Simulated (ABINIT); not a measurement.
# Bi2Te2Se (P1) in ABINIT: convergence with k mesh

Aim: find how far k mesh must go before the results for Bi2Te2Se settle, at PBEsol. This setting moves, with any that are tied to it; all else stays.

Program: ABINIT 10.8.3 (patched build). These are calculated values, not measurements. Logs are shortened: lines on timing, memory, paths and dates and some standing lists are left out, and cuts for length are marked. The log counts tension as positive stress, the text compression.

### 1 The cell of the first run

The typed cell holds 5 atoms: a = 10.876 Å, b = 10.876 Å, c = 10.876 Å, α = 22.92°, β = 22.92°, γ = 22.92°.

The cell is a database's computed one.

The cell isn't the ideal one: atoms moved at random, drawn with an rms of 0.05 Å.

### 2 With k mesh 1 × 1 × 1

File run.abi:

```
pp_dirpath "./"
pseudos "Bi.GGA_PBE-JTH_sp.xml, Te.GGA_PBE-JTH.xml, Se.GGA_PBE-JTH.xml"

acell 3*1.0
rprim
     4.0836391235     2.3576901473    20.0038305433
    -4.0836391235     2.3576901473    20.0038305433
     0.0000000000    -4.7153802945    20.0038305433
ntypat 3
znucl 83 52 34
natom 5
typat 1 1 2 2 3
xred
     0.3989950000     0.3906490000     0.3855170000
     0.6145010000     0.6072130000     0.5992070000
     0.7805280000     0.7769870000     0.7855530000
     0.2121070000     0.2236630000     0.2210960000
    -0.0053750000    -0.0001770000     0.0080720000
chkprim 0
chksymtnons 0
tolsym 1.0e-6

ecut 15.0
pawecutdg 30.0
pawxcdev 0

kptopt 1
ngkpt 1 1 1
nshiftk 1
shiftk 0.0 0.0 0.0

ixc -116133

nband 18
occopt 7
tsmear 0.00183747

nstep 100
tolvrs 1.0e-9

iomode 3
prtwf 0
prtden 0
prteig 0
prtebands 0
enunit 1
prtvol 2
```

Potentials or basis: JTH PAW PBE v2.0 sp.

The run is started by

```sh
> abinit run.abi > log 2>&1
```

run.abo:

```text
.Version 10.8.3 of ABINIT
 Symmetries : space group P1 (#  1); Bravais aP (primitive triclinic)
================================================================================
 Values of the parameters that define the memory need of the present run
     intxc =       0    ionmov =       0      iscf =      17    lmnmax =       8
     lnmax =       4     mgfft =      72  mpssoang =       2    mqgrid =    3001
     natom =       5  nloc_mem =       2    nspden =       1   nspinor =       1
    nsppol =       1      nsym =       1    n1xccc =       1    ntypat =       3
    occopt =       7   xclevel =       2
       mpw =        1596          nfft =      373248          nkpt =           1
 PAW method is used; the additional fine FFT grid is defined by:
   mgfftf=       108    nfftf =   1259712
================================================================================
================================================================================

--------------------------------------------------------------------------------
------------- Echo of variables that govern the present computation ------------
--------------------------------------------------------------------------------
 -outvars: echo values of preprocessed input variables --------
            acell      1.0000000000E+00  1.0000000000E+00  1.0000000000E+00 Bohr
              amu      2.08980370E+02  1.27600000E+02  7.89600000E+01
          chkprim           0
      chksymtnons           0
             ecut      1.50000000E+01 Hartree
           enunit           1
              ixc     -116133
         kptrlatt        1    0    0      0    1    0      0    0    1
          kptrlen      8.16727825E+00
            natom           5
            nband          18
            ngfft          72      72      72
          ngfftdg         108     108     108
             nkpt           1
            nstep         100
             nsym           1
           ntypat           3
           occopt           7
        pawecutdg      3.00000000E+01 Hartree
         pawxcdev           0
           prtden           0
        prtebands           0
           prteig           0
           prtvol           2
            prtwf           0
            rprim      4.0836391235E+00  2.3576901473E+00  2.0003830543E+01
                      -4.0836391235E+00  2.3576901473E+00  2.0003830543E+01
                       0.0000000000E+00 -4.7153802945E+00  2.0003830543E+01
          spgroup           1
           tolsym      1.00000000E-06
           tolvrs      1.00000000E-09
           tsmear      1.83747000E-03 Hartree
            typat      1  1  2  2  3
           useylm           1
           xangst      1.8035445273E-02  2.3218504035E-02  1.2439750492E+01
                       1.5749140325E-02  2.9069916396E-02  1.9275488981E+01
                       7.6519903800E-03 -1.6956619414E-02  2.4802713251E+01
                      -2.4972154993E-02 -8.0123177090E-03  6.9533018428E+00
                      -1.1232715616E-02 -2.7068708388E-02  2.6675639543E-02
            xcart      3.4082052125E-02  4.3876613680E-02  2.3507721505E+01
                       2.9761561932E-02  5.4934180492E-02  3.6425395117E+01
                       1.4460166136E-02 -3.2043366713E-02  4.6870335223E+01
                      -4.7190533711E-02 -1.5141086104E-02  1.3139836154E+01
                      -2.1226756164E-02 -5.1152445435E-02  5.0409652969E-02
             xred      3.9899500000E-01  3.9064900000E-01  3.8551700000E-01
                       6.1450100000E-01  6.0721300000E-01  5.9920700000E-01
                       7.8052800000E-01  7.7698700000E-01  7.8555300000E-01
                       2.1210700000E-01  2.2366300000E-01  2.2109600000E-01
                      -5.3750000000E-03 -1.7700000000E-04  8.0720000000E-03
            znucl       83.00000   52.00000   34.00000

================================================================================

 chkinp: Checking input parameters for consistency.

================================================================================
[... 152 lines left out ...]
    5      -0.076947946057     -0.105026319640     -0.131517478327

 cartesian coordinates (angstrom) at end:
    1      0.01803544527298     0.02321850403520    12.43975049231136
    2      0.01574914032464     0.02906991639628    19.27548898083760
    3      0.00765199038002    -0.01695661941383    24.80271325079627
    4     -0.02497215499336    -0.00801231770904     6.95330184279651
    5     -0.01123271561574    -0.02706870838780     0.02667563954269

 cartesian forces (hartree/bohr) at end:
    1      0.00239353068414     0.00128221865787    -0.01801556155954
    2     -0.00182358724753     0.00165952115241     0.01052908787180
    3     -0.00119866310669     0.00155140167476    -0.01763948717908
    4      0.00406674467141     0.00123689766118     0.01990011282629
    5     -0.00343802500132    -0.00573003914622     0.00522584804053
 frms,max,avg= 9.1284008E-03 1.9900113E-02   1.143E-07 -1.944E-07 -1.986E-06 h/b

 cartesian forces (eV/Angstrom) at end:
    1      0.12308029642972     0.06593433438895    -0.92639742276693
    2     -0.09377262655494     0.08533600873543     0.54142746737521
    3     -0.06163773519562     0.07977628165643    -0.90705890058546
    4      0.20912041904391     0.06360383503767     1.02330494523376
    5     -0.17679035372306    -0.29465045981848     0.26872391074341
 frms,max,avg= 4.6940124E-01 1.0233049E+00   5.876E-06 -9.996E-06 -1.021E-04 e/A
 length scales=  1.000000000000  1.000000000000  1.000000000000 bohr
              =  0.529177210544  0.529177210544  0.529177210544 angstroms
 Fermi (or HOMO) energy (eV) =  -5.63406   Average Vxc (eV)=  -8.83910
 Eigenvalues (   eV  ) for nkpt=   1  k points:
 kpt#   1, nband= 18, wtk=  1.00000, kpt=  0.0000  0.0000  0.0000 (reduced coord)
 -19.29299  -18.35240  -17.16864  -14.51731  -14.11931   -7.74312   -7.52696   -7.40336
  -7.37584   -7.01437   -6.94407   -6.47769   -6.44868   -5.78389   -5.48423   -4.71212
  -4.63872   -3.66422
 Total charge density [el/Bohr^3]
)     Maximum=    1.3098E-01  at reduced coord.    0.1019    0.0741    0.8426
)Next maximum=    1.3096E-01  at reduced coord.    0.0926    0.0833    0.8426
)     Minimum=   -2.9377E-02  at reduced coord.    0.2130    0.2222    0.2222
)Next minimum=   -2.9273E-02  at reduced coord.    0.7778    0.7778    0.7870
   Integrated=    2.8000E+01

--- !EnergyTerms
iteration_state     : {dtset: 1, }
comment             : Components of total free energy in Hartree
kinetic             :  1.31742482990850E+01
hartree             :  4.60539379321796E+00
xc                  : -2.29481633759006E+01
Ewald energy        : -3.49185659908026E+01
psp_core            :  1.13624646375732E+01
local_psp           : -8.00481973136367E+00
PAW spherical_terms : -3.07860757337245E-01
internal            : -3.70373031255279E+01
'-kT*entropy'       : -2.61162440733924E-07
total_energy        : -3.70373033866903E+01
total_energy_eV     : -1.00783636796481E+03
...

--- !EnergyTermsDC
iteration_state     : {dtset: 1, }
comment             : '"Double-counting" decomposition of free energy'
band_energy         : -1.07431951017939E+01
Ewald energy        : -3.49185659908026E+01
psp_core            :  1.13624646375732E+01
xc_dc               : -1.20591994943900E+01
PAW spherical_terms :  9.32119281782697E+00
internal            : -3.70373031315863E+01
'-kT*entropy'       : -2.61162440733924E-07
total_energy_dc     : -3.70373033927488E+01
total_energy_dc_eV  : -1.00783636812967E+03
...

--- !EnergyTermsWithPAWCore
iteration_state     : {dtset: 1, }
comment             : 'Components of total free energy, including PAW core contributions'
Total energy        : -5.90618531985076E+04
Total energy DC     : -5.90618531985137E+04
Total energy (eV)   : -1.60715489978802E+06
Total energy DC (eV): -1.60715489978818E+06
...

 Cartesian components of stress tensor (hartree/bohr^3)
  sigma(1 1)= -1.20617974E-03  sigma(3 2)= -1.92344997E-07
  sigma(2 2)= -1.20854183E-03  sigma(3 1)=  1.75944191E-05
  sigma(3 3)= -2.40958626E-05  sigma(2 1)= -1.47717829E-05

-Cartesian components of stress tensor (GPa)         [Pressure=  2.3917E+01 GPa]
- sigma(1 1)= -3.54870331E+01  sigma(3 2)= -5.65898518E-03
- sigma(2 2)= -3.55565281E+01  sigma(3 1)=  5.17645681E-01
- sigma(3 3)= -7.08924753E-01  sigma(2 1)= -4.34600857E-01

== END DATASET(S) ==============================================================
================================================================================

 -outvars: echo values of variables after computation  --------
            acell      1.0000000000E+00  1.0000000000E+00  1.0000000000E+00 Bohr
           etotal     -3.7037303393E+01
            fcart      2.3935306841E-03  1.2822186579E-03 -1.8015561560E-02
                      -1.8235872475E-03  1.6595211524E-03  1.0529087872E-02
                      -1.1986631067E-03  1.5514016748E-03 -1.7639487179E-02
                       4.0667446714E-03  1.2368976612E-03  1.9900112826E-02
                      -3.4380250013E-03 -5.7300391462E-03  5.2258480405E-03
            rprim      4.0836391235E+00  2.3576901473E+00  2.0003830543E+01
                      -4.0836391235E+00  2.3576901473E+00  2.0003830543E+01
                       0.0000000000E+00 -4.7153802945E+00  2.0003830543E+01
           strten     -1.2061797389E-03 -1.2085418259E-03 -2.4095862578E-05
                      -1.9234499663E-07  1.7594419091E-05 -1.4771782894E-05
           xangst      1.8035445273E-02  2.3218504035E-02  1.2439750492E+01
                       1.5749140325E-02  2.9069916396E-02  1.9275488981E+01
                       7.6519903800E-03 -1.6956619414E-02  2.4802713251E+01
                      -2.4972154993E-02 -8.0123177090E-03  6.9533018428E+00
                      -1.1232715616E-02 -2.7068708388E-02  2.6675639543E-02
             xred      3.9899500000E-01  3.9064900000E-01  3.8551700000E-01
                       6.1450100000E-01  6.0721300000E-01  5.9920700000E-01
                       7.8052800000E-01  7.7698700000E-01  7.8555300000E-01
                       2.1210700000E-01  2.2366300000E-01  2.2109600000E-01
                      -5.3750000000E-03 -1.7700000000E-04  8.0720000000E-03
 Calculation completed.
```

Run time: 52 s. Hardware: 1 thread of Arm Neoverse V1, shared host; peak memory 0.51 GiB.

Results:

```
Free energy                                           : -1007.8364 eV
Pressure                                              : 23.9 GPa
Largest force                                         : 1.046 eV/Å
Band gap on the k mesh                                : 0.30 eV, direct
Valence electrons inside the program's atomic spheres : Bi 3.43, 3.42; Te 3.25, 3.26; Se 4.04
```

### 3 With k mesh 2 × 2 × 2

run.abi, as its differences from that of step 2:

```diff
@@ -27,3 +27,3 @@
 kptopt 1
-ngkpt 1 1 1
+ngkpt 2 2 2
 nshiftk 1
```

Potentials or basis: JTH PAW PBE v2.0 sp.

The run is started by

```sh
> abinit run.abi > log 2>&1
```

It took 84 s on 1 thread of Arm Neoverse V1, shared host; peak memory 0.51 GiB.

Results (log left out):

| Quantity | Value |
| --- | --- |
| Free energy | -1025.4494 eV |
| Pressure | 0.4 GPa |
| Largest force | 0.631 eV/Å |
| Band gap on the k mesh | 0.43 eV, direct |
| Valence electrons inside the program's atomic spheres | Bi 3.36; Te 3.11; Se 3.89 |

### 4 With k mesh 3 × 3 × 3

run.abi, as its differences from that of step 3:

```diff
@@ -27,3 +27,3 @@
 kptopt 1
-ngkpt 2 2 2
+ngkpt 3 3 3
 nshiftk 1
```

The run is started by

```sh
> abinit run.abi > log 2>&1
```

Run time: 2.9 min. Hardware: 1 thread of Arm Neoverse V1, shared host; peak memory 0.52 GiB.

Results (log left out):

- Free energy: -1026.4570 eV
- Pressure: -1.4 GPa
- Largest force: 0.248 eV/Å
- Band gap on the k mesh: 0.46 eV, direct
- Valence electrons inside the program's atomic spheres: Bi 3.36; Te 3.09; Se 3.88

### 5 With k mesh 4 × 4 × 4

run.abi, as its differences from that of step 4:

```diff
@@ -27,3 +27,3 @@
 kptopt 1
-ngkpt 3 3 3
+ngkpt 4 4 4
 nshiftk 1
```

The run is started by

```sh
> abinit run.abi > log 2>&1
```

Run time: 6 min. Hardware: 1 thread of Arm Neoverse V1, shared host; peak memory 0.54 GiB.

It converged, with:

```
Free energy                                           : -1026.5210 eV
Pressure                                              : -1.5 GPa
Largest force                                         : 0.347 eV/Å
Band gap on the k mesh                                : 0.45 eV, direct
Valence electrons inside the program's atomic spheres : Bi 3.35; Te 3.09; Se 3.88
```

### 6 With k mesh 5 × 5 × 5

run.abi, as its differences from that of step 5:

```diff
@@ -27,3 +27,3 @@
 kptopt 1
-ngkpt 4 4 4
+ngkpt 5 5 5
 nshiftk 1
```

Potentials or basis: JTH PAW PBE v2.0 sp.

The run is started by

```sh
> abinit run.abi > log 2>&1
```

Run time: 11 min. Hardware: 1 thread of Arm Neoverse V1, shared host; peak memory 0.59 GiB.

The run converged. Its results:

| Quantity | Value |
| --- | --- |
| Free energy | -1026.5336 eV |
| Pressure | -1.5 GPa |
| Largest force | 0.403 eV/Å |
| Band gap on the k mesh | 0.45 eV, direct |
| Valence electrons inside the program's atomic spheres | Bi 3.35; Te 3.09; Se 3.88 |

### 7 With k mesh 6 × 6 × 6

run.abi, as its differences from that of step 6:

```diff
@@ -27,3 +27,3 @@
 kptopt 1
-ngkpt 5 5 5
+ngkpt 6 6 6
 nshiftk 1
```

The run is started by

```sh
> abinit run.abi > log 2>&1
```

It took 18 min on 1 thread of Arm Neoverse V1, shared host; peak memory 0.65 GiB.

It converged, with:

```yaml
Free_energy: -1026.5280 eV
Pressure: -1.4 GPa
Largest_force: 0.404 eV/Å
Band_gap_on_the_k_mesh: 0.45 eV, direct
Valence_electrons_inside_the_program's_atomic_spheres: Bi 3.35; Te 3.09; Se 3.88
```

### 8 Summary

```tsv
k mesh	energy less the tightest run, at zero smearing (meV/atom)	pressure (GPa)	largest force (eV/Å)	gap on the mesh (eV)	SCF cycles	CPU time (s)	peak memory (GiB)
1 × 1 × 1	3738.33	23.92	1.046	0.300	17	52	0.51
2 × 2 × 2	215.73	0.38	0.631	0.433	14	84	0.51
3 × 3 × 3	14.21	-1.40	0.248	0.459	14	170	0.52
4 × 4 × 4	1.40	-1.49	0.347	0.452	14	360	0.54
5 × 5 × 5	-1.13	-1.48	0.403	0.454	14	650	0.59
6 × 6 × 6	0.00	-1.44	0.404	0.454	14	1100	0.65
```

Against the tightest run, the pressure stays within 0.1 GPa from 3 × 3 × 3 on; the largest force stays within 0.005 eV/Å from 5 × 5 × 5 on; the gap on the mesh stays within 0.01 eV from 3 × 3 × 3 on. Not settled before the last step: the energy (to 1 meV/atom). Meshes of other sizes hit other points, so gaps and Fermi surfaces needn't settle smoothly. The tightest run that finished is the yardstick and may itself not be fully converged.

Caveats: the PAW data sets were made with another functional, which shifts forces and pressure a little; spin-orbit coupling is left out, which as a rule narrows the gap of such compounds by several tenths of an eV; this set keeps more shells in the core, which shifts pressures and gaps.
